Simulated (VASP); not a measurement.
**AlAs: single point with PBE**

Crystal: AlAs.

```
CELL_PARAMETERS angstrom
2.03521 -3.52509 6.68962
2.03521 -3.52509 -6.68962
4.07043 7.05019 0.00000
ATOMIC_POSITIONS crystal
Al 0.33309 0.32683 0.15973
Al 0.84646 0.84128 0.15691
Al 0.34026 0.32153 0.67064
Al 0.81864 0.83727 0.66605
Al 0.92403 0.43545 0.34091
Al 0.42432 0.91560 0.34417
Al 0.93262 0.42950 0.83648
Al 0.41717 0.90532 0.82825
As 0.52002 0.14266 0.16887
As 0.03018 0.65892 0.15785
As 0.53356 0.14875 0.67614
As 0.00409 0.64324 0.66298
As 0.10914 0.23795 0.34324
As 0.59624 0.71646 0.31243
As 0.08835 0.22173 0.82942
As 0.59328 0.71570 0.81690
```

The cell comes from a database or a generator and needn't be the stable form of this composition.

```
Program                : VASP 6.6.1
Task                   : single point
Functional             : PBE
Potentials or basis    : VASP PAW PBE potentials, release 64 (Al, As)
Cutoff                 : 520 eV
k mesh                 : 2 × 2 × 2, shifted
Occupations            : fermi-dirac, width 0.0388 eV
Spin                   : no spin polarisation
Dipole correction      : no
Further INCAR settings : LREAL = Auto; ALGO = Fast; EDIFF = 1e-06; NBANDS = 46
```

* Pressure: -1.2 GPa
* Largest force: 1.134 eV/Å
* Band gap on the k mesh: 1.98 eV

Forces on the atoms (eV/Å):
```
Al  -0.100  0.502 -0.171
Al  -0.069  0.321 -0.648
Al  -0.378  0.217 -0.551
Al  -0.746 -0.706  0.480
Al  -0.812 -0.160  0.206
Al  -0.149 -0.565 -0.126
Al  -0.468  0.298 -0.118
Al   0.114  0.435 -0.757
As   0.070 -0.304  0.376
As   0.367  0.852  0.275
As   0.024  0.114  0.238
As   0.782 -0.591 -0.042
As  -0.186 -0.384  0.026
As   0.682 -0.125  0.104
As   0.442 -0.571  0.590
As   0.426  0.665  0.117
```

Stress tensor (GPa, compression positive):
```
-1.80 -0.74 -0.58
-0.74 -1.28  0.12
-0.58  0.12 -0.48
```

Levels at points of the mesh, in eV from the valence-band top:
| k point | band 28 | band 29 | band 30 | band 31 | band 32 | band 33 | band 34 | band 35 | band 36 | band 37 |
| --- | --- | --- | --- | --- | --- | --- | --- | --- | --- | --- |
| (0.25, 0.25, 0.25) | -1.01 | -0.94 | -0.85 | -0.78 | -0.67 | 2.72 | 2.81 | 3.10 | 3.15 | 3.61 |

It took 110 s on 1 thread of Intel(R) Xeon(R) 6975P-C (Granite Rapids) (shared host), peak memory 0.49 GiB.

Caveat: forces of over 1 eV/Å show positions far from the minimum, so gaps and moduli don't describe the material at rest. A k mesh can miss the band edges.
